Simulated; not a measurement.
## Sr2GeO4: field gradients at two levels of theory

Cell: a Materials Project structure (computed, not necessarily an observed phase), atoms as given.

Space group P2_1/c (No. 14); a = 5.8489, b = 7.2258, c = 11.1099 Å, β = 116.97°.

```csv
site,Wyckoff,site symmetry,x,y,z
Sr1,4e,1,0.2995,0.3470,0.5710
Sr5,4e,1,0.0196,0.9970,0.3003
Ge,4e,1,0.3472,0.7833,0.5825
O13,4e,1,0.2762,0.0181,0.5609
O17,4e,1,0.2645,0.6699,0.4257
O21,4e,1,0.1438,0.6704,0.6387
O25,4e,1,0.6737,0.7474,0.6925
```

One atom of each set is listed.

First run. Method: Kohn–Sham DFT, PBE, plane waves and PAW, scalar-relativistic, 420 eV cutoff, Γ-centred 4×3×2 k-points, Fermi–Dirac smearing 0.02 eV.

| site | V_zz (10²¹ V/m²) | η |
| --- | --- | --- |
| Sr1 | -5.81 | 0.56 |
| Sr5 | 4.67 | 0.84 |
| Ge | 3.59 | 0.59 |
| O13 | 8.81 | 0.29 |
| O17 | 7.74 | 0.23 |
| O21 | 7.81 | 0.17 |
| O25 | 8.24 | 0.25 |

Second run. The same atoms and settings, except that the functional is r2SCAN and the cutoff is 500 eV.

Q: Given the first result, estimate the second.

A: 

```json
{"site": "Sr1", "V_zz": "-6.04", "η": "0.55", "change of V_zz": "-0.23"}
{"site": "Sr5", "V_zz": "4.82", "η": "0.86", "change of V_zz": "+0.15"}
{"site": "Ge", "V_zz": "3.67", "η": "0.60", "change of V_zz": "+0.08"}
{"site": "O13", "V_zz": "8.80", "η": "0.28", "change of V_zz": "-0.01"}
{"site": "O17", "V_zz": "7.85", "η": "0.23", "change of V_zz": "+0.11"}
{"site": "O21", "V_zz": "7.90", "η": "0.16", "change of V_zz": "+0.09"}
{"site": "O25", "V_zz": "8.30", "η": "0.25", "change of V_zz": "+0.06"}
```

The largest change of V_zz is on Sr1, from -5.81 to -6.04. In per cent, |V_zz| changes by +3 to +4 on Sr, +2 on Ge, 0 to +1 on O (all sites that start above 0.5).

Without spin–orbit coupling (the program notes it for Sr) the gradients can shift by some per cent, and by up to a factor of two, as the program warns.
For the first run: The largest force is 0.5 eV/Å, so the atoms aren't at the calculated equilibrium and relaxing them would move these values.

Time and hardware: of two timed runs behind this (inputs of 28 atoms), the shorter took 99 s of wall time and the longer 2.8 min, on one thread of Intel Xeon Platinum 8488C (Sapphire Rapids). Launch command: `dft run input.yaml --threads 1 --pin off --max-ram 2560MiB --backend cpu --events-out ev --progress --plain --runs-dir out`. The hosts were shared, so the times are rough. The program was a development build.
